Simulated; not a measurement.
A 2-atom cell of KI (Pm-3m) from a materials database, relaxed with r2SCAN: space group Pm-3m (No. 221), cubic; conventional cell a = 4.291 Å, 39.51 Å³ an atom. K is surrounded by 8 I at 3.72 Å; I is surrounded by 8 K at 3.72 Å. The primitive cell holds 2 atoms in 79.01 Å³. Calculated for a static, non-magnetic cell.

Computed values: PBE gives a gap of 3.33 eV and PBE0 (25 % exact exchange) 4.99 eV; one over PBE's mean ε∞ is 0.306. HSE06+SOC (4×4×4) gives a least gap of 4.24 eV and a least direct gap of 4.36 eV. In PBE's bands the lowest conduction level rises by 0.068 eV from Γ to the point 0.0732 1/Å along Γ–X; the direct gap at Γ is 3.69 eV. r2SCAN's ε∞ is 3.06.

(1) What is the density?

(2) Taking the gap as linear in the share of unscreened exchange, estimate the gap of the hybrid whose share is 1/ε∞.

(3) At what wavelength does absorption set in by HSE06+SOC, excitons left aside?

(4) Estimate the electron mass at Γ from the rise of PBE's conduction level.

(5) What refractive index and reflectivity at normal incidence follow, below the gap and above the phonons?

Answers

(1) The cell holds 1 K, 1 I: M = 1×39.098 + 1×126.904 = 166.00 u in V = 79.01 Å³. ρ = 1.66054 × M/V = 1.66054 × 166.00/79.01 = 3.489 g/cm³, for the static r2SCAN lattice.

(2) The slope is (4.99 − 3.33)/0.25 = 6.64 eV per unit share, so E_g ≈ 3.33 + 6.64 × 0.306 = 5.36 eV. The run with that share gives 5.37 eV (4×4×4 mesh), +0.01 eV from the straight line.

(3) λ = 1239.84 eV nm/E: 292 nm for the least gap, where it needs phonons and is weak, and 284 nm for direct transitions. That lies in the ultraviolet, so by this gap the crystal is transparent to visible light.

(4) A parabola gives m*/mₑ = (ħ²/2mₑ) k²/ΔE = 3.810 × 0.0732²/0.068 = 0.300. The band flattens away from Γ; with E(1 + E/E_g) = ħ²k²/2m* the mass at the edge is 0.300/(1 + 0.068/3.69) = 0.295 (1/E_g is only a rough value for the bending). It is PBE's mass, and a gap that is too small makes it too light.

(5) n = √3.06 = 1.749; R = ((n − 1)/(n + 1))² = (0.749/2.749)² = 7.4 % a face.

Only the levels marked +SOC include spin-orbit coupling.

The meshes of the hybrids are coarse, so their gaps aren't converged to the digits shown.

Timing: 9 timed runs behind this (inputs of 2 atoms) took 0.89 to 81 s of wall time each (median 6.8 s), on 2 threads of AMD EPYC 9R45 (Zen 5). Among them: PBE band structure, 0.89 s; PBE relaxation, 1.7 s; r2SCAN relaxation, 3.1 s; PBE0 single point, 20 s. Launch command: `dft run input.yaml --threads 2 --pin off --max-ram 2211MiB --backend cpu --events-out ev --progress --plain --runs-dir out`. Each time covers all that its run computed. The hosts were shared, so the times are rough. The program was a development build.
